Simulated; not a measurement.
## Stability checks on a candidate for ZrO2

It was relaxed at this level from a cell as deposited in COD.

Computed with DFT PBE, scalar-relativistic, plane waves, PAW. Cutoff 420 eV, Γ-centred 6×6×4 mesh (6-atom cell), Gaussian smearing of 0.02 eV, no spin polarisation.

```
CELL_PARAMETERS angstrom
3.62103 0.00000 0.00000
0.00000 3.62103 0.00000
0.00000 0.00000 5.28280
ATOMIC_POSITIONS crystal
Zr 0.00000 0.00000 0.00000
Zr 0.50000 0.50000 0.50000
O 0.00000 0.50000 0.19278
O 0.00000 0.50000 0.69278
O 0.50000 0.00000 0.30722
O 0.50000 0.00000 0.80722
```

Formation energies are uncorrected and refer to the elements' standard structures at the same level (O₂ as a molecule).

Question: These tests were run: energy against the elements; phonons on a 2×2×1 q mesh; elastic tensor. What do they show?

Answer:

```tsv
test	result
energy against the elements	−3.384 eV/atom
phonons on a 2×2×1 q mesh	no imaginary mode on the mesh, but the interpolation dips to 49i cm⁻¹ between its points
elastic tensor	least eigenvalue 9 GPa
```

It fails none of these tests outright. Competing phases weren't compared here. Undecided within the accuracy: phonons on a 2×2×1 q mesh.

The run for the phonons used a 6×6×4 k mesh. The run for the elastic tensor used a 6×6×4 k mesh. Another cell of ZrO2 relaxed alike, in Pca2_1 (a cell as deposited in COD), lies 13 meV/atom lower, so this cell isn't the stable form at this level.

Wall times, where recorded: PBE single point (6 atoms), 2.1 s; PBE cell relaxation (3 runs, 6 to 12 atoms), 11 to 92 s each; PBE elastic-constant run (6 atoms), 2.5 min; PBE phonon run, 3.6 min. They ran on one thread of Intel Xeon Platinum 8488C (Sapphire Rapids). Each time covers all that its run computed. The hosts were shared with other jobs. The program was a development build.
